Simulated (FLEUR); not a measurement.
A run of FLEUR MaX-R8.1 (later development tree) is set up as follows.

inp.xml

```xml
<?xml version="1.0" encoding="UTF-8" standalone="no"?>
<fleurInput fleurInputVersion="0.39">
   <comment>
      Sn2Pt                                                                                               
   </comment>
   <calculationSetup>
      <cutoffs Kmax="4.47" Gmax="13.9" GmaxXC="13.9" numbands="0"/>
      <scfLoop itmax="60" minDistance="0.00001" maxIterBroyd="15" imix="Anderson" alpha="0.05" precondParam="0.0" spinf="2.0" sdNocoIR="T"/>
      <coreElectrons ctail="T" frcor="F" kcrel="0" coretail_lmax="0"/>
      <xcFunctional name="vwn" relativisticCorrections="F"/>
      <magnetism jspins="1"/>
      <soc l_soc="F" theta="0.0" phi="0.0" spav="F"/>
      <expertModes spex="0" secvar="F"/>
      <geometryOptimization l_f="F" forcealpha="1.0" forcemix="BFGS" epsdisp="0.00001" epsforce="0.00001"/>
      <ldaU l_linMix="F" mixParam="0.05" spinf="1.0"/>
   </calculationSetup>
   <cell>
      <bzIntegration valenceElectrons="62.0" mode="hist" fermiSmearingEnergy="0.00183747">
         <kPointListSelection listName="default-1"/>
         <!-- k-points included here -->
         <xi:include xmlns:xi="http://www.w3.org/2001/XInclude" href="kpts.xml"> </xi:include>
      </bzIntegration>
      <!-- symmetry operations included here -->
      <xi:include xmlns:xi="http://www.w3.org/2001/XInclude" href="sym.xml"> </xi:include>
      <bulkLattice scale="1.0">
         <bravaisMatrix>
            <row-1>    0.0000000000000000     6.0707451752774997     6.0707451752774997</row-1>
            <row-2>    6.0707451752774997     0.0000000000000000     6.0707451752774997</row-2>
            <row-3>    6.0707451752774997     6.0707451752774997     0.0000000000000000</row-3>
         </bravaisMatrix>
      </bulkLattice>
   </cell>
   <atomSpecies>
      <species name="Platinum (Pt)" element="Pt" atomicNumber="78">
         <mtSphere radius="2.66" gridPoints="879" logIncrement="0.015"/>
         <atomicCutoffs lmax="10" lnonsphr="10"/>
         <electronConfig flipSpins="F">
            <coreConfig>(1s1/2) (2s1/2) (2p1/2) (2p3/2) (3s1/2) (3p1/2) (3p3/2) (4s1/2) (3d3/2) (3d5/2) (4p1/2) (4p3/2) (4d3/2) (4d5/2) (4f5/2) (4f7/2)</coreConfig>
            <valenceConfig>(5s1/2) (5p1/2) (5p3/2) (6s1/2) (5d3/2) (5d5/2)</valenceConfig>
            <stateOccupation state="(6s1/2)" spinUp="0.500000" spinDown="0.500000"/>
            <stateOccupation state="(5d3/2)" spinUp="1.800000" spinDown="1.800000"/>
            <stateOccupation state="(5d5/2)" spinUp="2.700000" spinDown="2.700000"/>
         </electronConfig>
         <energyParameters s="6" p="6" d="5" f="5"/>
         <lo type="SCLO" l="0" n="5" eDeriv="0"/>
         <lo type="SCLO" l="1" n="5" eDeriv="0"/>
         <lo type="SCLO" l="1" n="5" eDeriv="1"/>
         <lo type="SCLO" l="2" n="5" eDeriv="2"/>
         <lo type="SCLO" l="3" n="5" eDeriv="2"/>
      </species>
      <species name="Tin (Sn)" element="Sn" atomicNumber="50">
         <mtSphere radius="2.19" gridPoints="725" logIncrement="0.018"/>
         <atomicCutoffs lmax="9" lnonsphr="9"/>
         <electronConfig flipSpins="F">
            <coreConfig>(1s1/2) (2s1/2) (2p1/2) (2p3/2) (3s1/2) (3p1/2) (3p3/2) (3d3/2) (3d5/2)</coreConfig>
            <valenceConfig>(4s1/2) (4p1/2) (4p3/2) (5s1/2) (4d3/2) (4d5/2) (5p1/2) (5p3/2)</valenceConfig>
            <stateOccupation state="(5p1/2)" spinUp="0.333333" spinDown="0.333333"/>
            <stateOccupation state="(5p3/2)" spinUp="0.666667" spinDown="0.666667"/>
         </electronConfig>
         <energyParameters s="5" p="5" d="4" f="4"/>
         <lo type="SCLO" l="0" n="4" eDeriv="0"/>
         <lo type="SCLO" l="1" n="4" eDeriv="0"/>
         <lo type="SCLO" l="1" n="4" eDeriv="1"/>
         <lo type="SCLO" l="2" n="4" eDeriv="2"/>
         <lo type="SCLO" l="3" n="4" eDeriv="2"/>
      </species>
   </atomSpecies>
   <atomGroups>
      <atomGroup species="Platinum (Pt)">
         <relPos label="                   1">.0000000000 .0000000000 .0000000000</relPos>
         <force calculate="T" relaxXYZ="TTT"/>
      </atomGroup>
      <atomGroup species="Tin (Sn)">
         <relPos label="                   2">-1.000/4.000 -1.000/4.000 -1.000/4.000</relPos>
         <relPos label="                   3">1.000/4.000 1.000/4.000 1.000/4.000</relPos>
         <force calculate="T" relaxXYZ="TTT"/>
      </atomGroup>
   </atomGroups>
   <output dos="F" band="F" slice="F">
      <checks vchk="F" cdinf="F"/>
      <bandDOS minEnergy="-.5*Htr" maxEnergy="0.5*Htr" sigma="0.015" storeEVData="T"/>
      <vacuumDOS vacdos="F" integ="F" star="F" nstars="0" locx1="0.0" locy1="0.0" locx2="0.0" locy2="0.0" nstm="0" tworkf="0.0"/>
      <unfoldingBand unfoldBand="F" supercellX="1" supercellY="1" supercellZ="1"/>
      <plotting iplot="0" polar="F">
         <plot TwoD="T" vec1="  1.0  0.0  0.0" vec2="  0.0  1.0  0.0" vec3="  0.0  0.0  1.0" zero="  0.0  0.0  0.0" file="plot"/>
      </plotting>
      <chargeDensitySlicing numkpt="0" minEigenval="0.0" maxEigenval="0.0" nnne="0" pallst="F"/>
      <specialOutput eonly="F"/>
      <moessbauerParams electricFieldGradient="T" isomerShift="T" coreHyperfine="T" valenceHyperfine="T"/>
      <magneticCircularDichroism mcd="F" energyLo="-10.0" energyUp="0.0"/>
   </output>
  <!-- We include the file relax.xml here to enable relaxations (see documentation) -->
  <xi:include xmlns:xi="http://www.w3.org/2001/XInclude" href="relax.xml"> <xi:fallback/> </xi:include>
</fleurInput>
```

crystal.txt

```
Sn2Pt
&input cartesian=F /
0.0000000000  3.2125000000  3.2125000000
3.2125000000  0.0000000000  3.2125000000
3.2125000000  3.2125000000  0.0000000000
1.8897261246
1.0 1.0 1.0

3
78 0.0000000000  0.0000000000  0.0000000000
50 0.7500000000  0.7500000000  0.7500000000
50 0.2500000000  0.2500000000  0.2500000000

&kpt div1=7 div2=7 div3=7 gamma=T /
```

The input inp.xml (bands):

```
<?xml version="1.0" encoding="UTF-8" standalone="no"?>
<fleurInput fleurInputVersion="0.39">
   <comment>
      Sn2Pt                                                                                               
   </comment>
   <calculationSetup>
      <cutoffs Kmax="4.47" Gmax="13.9" GmaxXC="13.9" numbands="0"/>
      <scfLoop itmax="60" minDistance="0.00001" maxIterBroyd="15" imix="Anderson" alpha="0.05" precondParam="0.0" spinf="2.0" sdNocoIR="T"/>
      <coreElectrons ctail="T" frcor="F" kcrel="0" coretail_lmax="0"/>
      <xcFunctional name="vwn" relativisticCorrections="F"/>
      <magnetism jspins="1"/>
      <soc l_soc="F" theta="0.0" phi="0.0" spav="F"/>
      <expertModes spex="0" secvar="F"/>
      <geometryOptimization l_f="F" forcealpha="1.0" forcemix="BFGS" epsdisp="0.00001" epsforce="0.00001"/>
      <ldaU l_linMix="F" mixParam="0.05" spinf="1.0"/>
   </calculationSetup>
   <cell>
      <bzIntegration valenceElectrons="62.0" mode="hist" fermiSmearingEnergy="0.00183747">
         <kPointListSelection listName="path-1"/>
         <!-- k-points included here -->
         <xi:include xmlns:xi="http://www.w3.org/2001/XInclude" href="kpts.xml"> </xi:include>
      </bzIntegration>
      <!-- symmetry operations included here -->
      <xi:include xmlns:xi="http://www.w3.org/2001/XInclude" href="sym.xml"> </xi:include>
      <bulkLattice scale="1.0">
         <bravaisMatrix>
            <row-1>    0.0000000000000000     6.0707451752774997     6.0707451752774997</row-1>
            <row-2>    6.0707451752774997     0.0000000000000000     6.0707451752774997</row-2>
            <row-3>    6.0707451752774997     6.0707451752774997     0.0000000000000000</row-3>
         </bravaisMatrix>
      </bulkLattice>
   </cell>
   <atomSpecies>
      <species name="Platinum (Pt)" element="Pt" atomicNumber="78">
         <mtSphere radius="2.66" gridPoints="879" logIncrement="0.015"/>
         <atomicCutoffs lmax="10" lnonsphr="10"/>
         <electronConfig flipSpins="F">
            <coreConfig>(1s1/2) (2s1/2) (2p1/2) (2p3/2) (3s1/2) (3p1/2) (3p3/2) (4s1/2) (3d3/2) (3d5/2) (4p1/2) (4p3/2) (4d3/2) (4d5/2) (4f5/2) (4f7/2)</coreConfig>
            <valenceConfig>(5s1/2) (5p1/2) (5p3/2) (6s1/2) (5d3/2) (5d5/2)</valenceConfig>
            <stateOccupation state="(6s1/2)" spinUp="0.500000" spinDown="0.500000"/>
            <stateOccupation state="(5d3/2)" spinUp="1.800000" spinDown="1.800000"/>
            <stateOccupation state="(5d5/2)" spinUp="2.700000" spinDown="2.700000"/>
         </electronConfig>
         <energyParameters s="6" p="6" d="5" f="5"/>
         <lo type="SCLO" l="0" n="5" eDeriv="0"/>
         <lo type="SCLO" l="1" n="5" eDeriv="0"/>
         <lo type="SCLO" l="1" n="5" eDeriv="1"/>
         <lo type="SCLO" l="2" n="5" eDeriv="2"/>
         <lo type="SCLO" l="3" n="5" eDeriv="2"/>
      </species>
      <species name="Tin (Sn)" element="Sn" atomicNumber="50">
         <mtSphere radius="2.19" gridPoints="725" logIncrement="0.018"/>
         <atomicCutoffs lmax="9" lnonsphr="9"/>
         <electronConfig flipSpins="F">
            <coreConfig>(1s1/2) (2s1/2) (2p1/2) (2p3/2) (3s1/2) (3p1/2) (3p3/2) (3d3/2) (3d5/2)</coreConfig>
            <valenceConfig>(4s1/2) (4p1/2) (4p3/2) (5s1/2) (4d3/2) (4d5/2) (5p1/2) (5p3/2)</valenceConfig>
            <stateOccupation state="(5p1/2)" spinUp="0.333333" spinDown="0.333333"/>
            <stateOccupation state="(5p3/2)" spinUp="0.666667" spinDown="0.666667"/>
         </electronConfig>
         <energyParameters s="5" p="5" d="4" f="4"/>
         <lo type="SCLO" l="0" n="4" eDeriv="0"/>
         <lo type="SCLO" l="1" n="4" eDeriv="0"/>
         <lo type="SCLO" l="1" n="4" eDeriv="1"/>
         <lo type="SCLO" l="2" n="4" eDeriv="2"/>
         <lo type="SCLO" l="3" n="4" eDeriv="2"/>
      </species>
   </atomSpecies>
   <atomGroups>
      <atomGroup species="Platinum (Pt)">
         <relPos label="                   1">.0000000000 .0000000000 .0000000000</relPos>
         <force calculate="T" relaxXYZ="TTT"/>
      </atomGroup>
      <atomGroup species="Tin (Sn)">
         <relPos label="                   2">-1.000/4.000 -1.000/4.000 -1.000/4.000</relPos>
         <relPos label="                   3">1.000/4.000 1.000/4.000 1.000/4.000</relPos>
         <force calculate="T" relaxXYZ="TTT"/>
      </atomGroup>
   </atomGroups>
   <output dos="F" band="T" slice="F">
      <checks vchk="F" cdinf="F"/>
      <bandDOS minEnergy="-.5*Htr" maxEnergy="0.5*Htr" sigma="0.015" storeEVData="T"/>
      <vacuumDOS vacdos="F" integ="F" star="F" nstars="0" locx1="0.0" locy1="0.0" locx2="0.0" locy2="0.0" nstm="0" tworkf="0.0"/>
      <unfoldingBand unfoldBand="F" supercellX="1" supercellY="1" supercellZ="1"/>
      <plotting iplot="0" polar="F">
         <plot TwoD="T" vec1="  1.0  0.0  0.0" vec2="  0.0  1.0  0.0" vec3="  0.0  0.0  1.0" zero="  0.0  0.0  0.0" file="plot"/>
      </plotting>
      <chargeDensitySlicing numkpt="0" minEigenval="0.0" maxEigenval="0.0" nnne="0" pallst="F"/>
      <specialOutput eonly="F"/>
      <moessbauerParams electricFieldGradient="T" isomerShift="T" coreHyperfine="T" valenceHyperfine="T"/>
      <magneticCircularDichroism mcd="F" energyLo="-10.0" energyUp="0.0"/>
   </output>
  <!-- We include the file relax.xml here to enable relaxations (see documentation) -->
  <xi:include xmlns:xi="http://www.w3.org/2001/XInclude" href="relax.xml"> <xi:fallback/> </xi:include>
</fleurInput>
```

Potentials or basis: all-electron, FLAPW.

Command:

```sh
$ inpgen -f crystal.txt -profile fastHighL
$ # inp.xml edited to the form shown
$ fleur_MPI
$ fleur_MPI   # second run, on inp.xml (bands)
```

(1) What does it give for the band gap along the path?

Results:

(1) none (metal or under the smearing width).

Caveat: spin-orbit coupling is left out, which moves the levels of the heavy elements.

The LDA band structure behind this (3 atoms in its input) took 2 min on one thread of Intel Xeon Platinum 8375C (Ice Lake). The command was `inpgen -f crystal.txt -profile fastHighL; fleur_MPI; fleur_MPI (bands)`. The host was shared with other jobs.
